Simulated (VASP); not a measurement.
BiSb:

```
Bi Sb
1.0
     2.22630    1.28535    3.97515
    -2.22630    1.28535    3.97515
     0.00000   -2.57070    3.97515
Bi Sb
1 1
Direct
  0.23197 0.23197 0.23197
  0.76803 0.76803 0.76803
```

The cell comes from a database or a generator and needn't be the stable form of this composition.

```yaml
Program: VASP 6.6.1
Task: single point
Functional: PBE
Potentials_or_basis: VASP PAW PBE potentials, release 64 (Bi_d, Sb)
Cutoff: 520 eV
k_mesh: 7 × 7 × 7
Occupations: fermi-dirac, width 0.05 eV
Spin: no spin polarisation
```

On this cell: pressure 0.7 GPa; largest force 0.142 eV/Å; band gap on the k mesh 0.29 eV, indirect (least direct gap 0.69 eV).

The same run follows on a disturbed copy (atoms moved at random, drawn with an rms of 0.05 Å):

```xyz
2
Lattice="2.2263 1.2854 3.9751 -2.2263 1.2854 3.9751 0.0000 -2.5707 3.9751" Properties=species:S:1:pos:R:3 pbc="T T T"
Bi   -0.0057    0.0268    2.7334
Sb    0.0131    0.0092    9.1317
```

**Question.** What changes?

**Answer.** The energy moves by +0.9 meV/atom; pressure 0.8 GPa; largest force 0.190 eV/Å; band gap on the k mesh 0.28 eV, indirect (least direct gap 0.69 eV).

Forces in eV/Å, atoms in the order of the input:
```
Bi   0.057 -0.051  0.173
Sb  -0.057  0.051 -0.173
```

Stress tensor (GPa, compression positive):
```
 1.09 -0.14  0.27
-0.14  0.85 -0.25
 0.27 -0.25  0.41
```

Caveats: spin-orbit coupling is left out, which as a rule narrows the gap of such compounds by several tenths of an eV; an odd mesh through Γ misses points on the zone boundary, where band edges often lie.

Cost: of two timed runs behind this (PBE single point; inputs of 2 atoms), the shorter needed 26 s of wall time and the longer 91 s, on one MPI rank of Intel Xeon Platinum 8559C (Emerald Rapids). Launch command: `mpirun -np 1 vasp_std > vasp.out`. The hosts were shared with other jobs.
